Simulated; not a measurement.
The system is MnPt.

```
CELL_PARAMETERS angstrom
2.83000 0.00000 0.00000
0.00000 2.83000 0.00000
0.00000 0.00000 3.66000
ATOMIC_POSITIONS crystal
Pt 0.50000 0.50000 0.50000
Mn 0.00000 0.00000 0.00000
```

Base run:

| Quantity | Value |
| --- | --- |
| Program | unnamed code |
| Functional | PBEsol |
| Potentials or basis | built-in PAW |
| Cutoff | 420 eV |
| Density cutoff | 1680 eV |
| k mesh | 9 × 9 × 7 |
| Occupations | fermi-dirac, width 0.05 eV |
| Spin | collinear spin, ferromagnetic start |
| Starting moments | [0.0, 4.0] μB |

Its results: band gap on the k mesh none (metal or under the smearing width); net moment 4.13 μB per cell; site moments Pt +0.36; Mn +3.70 μB.

The run is repeated on the same cell with these changes: functional from PBEsol to HSE03; k mesh from 9 × 9 × 7 to 5 × 5 × 4. What comes out?

Band gap on the k mesh none (metal or under the smearing width); net moment 4.57 μB per cell; site moments Pt +0.29; Mn +4.23 μB.

Several settings changed at once, so the effect can't be laid on one alone.

Caveats: some runs use coarse meshes; the magnetic or orbital state may not be the lowest (some runs).

Not every run made on this cell is shown here.

Wall-clock times with 2 atoms in the input: PBEsol band structure, 12 s on one thread of Intel Xeon at 2.3 GHz; HSE03 band structure, 2.2 min on 2 threads of Arm Neoverse V2. Each time covers all that its run computed. The hosts were shared with other jobs. The program was a development build.
